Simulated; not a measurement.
MoPt2 (Immm): electronic heat capacity and spin susceptibility from the density of states

Theory: DFT r2SCAN, scalar-relativistic, plane waves, PAW.

Settings: cutoff 500 eV, Γ-centred mesh 18×18×18 on the computed 3-atom cell, Gaussian smearing of 0.10 eV; no spin polarisation.

Relaxed cell: Immm, a = 2.758 Å, b = 3.955 Å, c = 8.307 Å, α = 90.00°, β = 90.00°, γ = 90.00°, 3 atoms in the primitive cell. Whether it is the stable form of this composition wasn't checked.

The density of states at the Fermi level is 1.803 states/eV in the cell of 3 atoms (1 formula unit; both spins, tetrahedra on a 27×27×27 mesh).

What Sommerfeld coefficient and Pauli susceptibility does this give?

Per formula unit N(E_F) = 1.803 states/eV. γ = (π²/3) k_B² N(E_F) N_A = 2.357 mJ/(mol K²) per state/eV, so γ = 4.2 mJ/(mol K²), a mole of formula units. χ_P = μ_B² N(E_F) N_A = 3.23×10⁻⁵ emu/mol per state/eV gives 5.8×10⁻⁵ emu/mol. This is the bare band result: a measured γ of the same phase is as a rule larger by a factor 1 + λ from phonons and spin fluctuations, the spin part of χ is larger by the Stoner factor, and a measured χ also holds orbital and core terms. N(E_F) at one energy is sensitive to the mesh where the density of states has sharp peaks.

Spin-orbit coupling is left out, which matters for the bands of heavy elements.

A run of the r2SCAN single point behind this (3 atoms in its input) took 8 min of wall time on one thread of Arm Neoverse V1, with a peak memory of 1.9 GiB. The command was `dft run input.yaml --threads 1 --pin off --max-ram 2560MiB --backend cpu --events-out ev --progress --plain --runs-dir out`. The host was shared with other jobs. The program was a development build.
